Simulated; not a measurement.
Space group Fm-3m (No. 225). a = 6.550 Å, b = 6.550 Å, c = 6.550 Å, α = 90.00°, β = 90.00°, γ = 90.00°
| atom | site | symmetry | x | y | z |
| --- | --- | --- | --- | --- | --- |
| Li | 8c | -43m | 0.2500 | 0.7500 | 0.7500 |
| Li | 4b | m-3m | 0.5000 | 0.0000 | 0.0000 |
| Sb | 4a | m-3m | 0.0000 | 0.0000 | 0.0000 |

Equation of state of this Li3Sb structure (not necessarily the ground state), with shape and atoms relaxed at each volume where symmetry leaves them free. Computed with DFT PBE, scalar-relativistic, plane waves, PAW.

Settings: cutoff 420 eV, Γ-centred mesh 8×8×8 on the computed 4-atom cell, Gaussian smearing of 0.02 eV; no spin polarisation.

```
V (Å³/atom) E − E(largest V) (meV/atom) P (GPa) gap on mesh (eV)
     15.456                        16.19     5.30              0.78
     15.983                         1.52     3.67              0.76
     16.510                        -8.17     2.26              0.75
     17.037                       -13.56     1.05              0.73
     17.564                       -15.24     0.00              0.72
     18.091                       -13.71    -0.91              0.70
     18.617                        -9.41    -1.69              0.69
     19.320                         0.00    -2.57              0.67
```

Q: Fit a third-order Birch–Murnaghan equation to E(V).

A: V0 = 17.56 Å³/atom, B0 = 32 GPa, B0' = 3.8.

Spin-orbit coupling is left out, which matters for the bands of heavy elements.

Cost: 8 runs of about 0.45 core-minutes in all, on Arm Neoverse V1 (shared hosts).